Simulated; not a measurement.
## Hg3S2F2: 201Hg nuclear quadrupole resonance

Cell: a Materials Project structure (computed, not necessarily an observed phase), atoms as given.

Space group I2_13 (No. 199); a = 8.1908 Å.

| site | Wyckoff | site symmetry | x | y | z |
| --- | --- | --- | --- | --- | --- |
| Hg | 12b | 2.. | 0.0000 | 0.7500 | 0.1710 |
| S | 8a | .3. | 0.2110 | 0.7110 | 0.7890 |
| F | 8a | .3. | 0.9681 | 0.4681 | 0.0319 |

One atom of each set is listed; the run and its k-mesh use a cell of 14 atoms with edges of 7.09, 7.09, 7.09 Å.

All values are calculated (DFT, PBE, plane waves and PAW, scalar-relativistic, 420 eV cutoff, Γ-centred 4×4×4 k-points, Fermi–Dirac smearing 0.02 eV), not measured.

201Hg: I = 3/2, Q = 387.0 mb (year-2017 value). Static lattice, zero field.

**Question.** Predict the zero-field 201Hg lines of each site.

**Answer.** For I = 3/2 there is one line, ν = (|C_Q|/2)(1 + η²/3)^½.

| site | atoms | V_zz (10²¹ V/m²) | C_Q (MHz) | η | line frequencies (MHz) |
| --- | --- | --- | --- | --- | --- |
| Hg | 6 | -45.0 | -421 | 0.38 | 215.8 |

At Hg V_zz points along the line of its two bonds (within 1°).

Spin–orbit coupling is left out, which by the program's warning shifts gradients at and beside heavy atoms such as Hg by some per cent, and by up to a factor of two.

Hardware: 1 thread of Intel Xeon Platinum 8488C (Sapphire Rapids) (x86_64; 4 cores open to the job, memory cap 2.5 GiB, no GPU), a shared host with a load of 0.3 a core. Wall time 14 s, CPU time 14 s, peak memory 0.64 GiB.
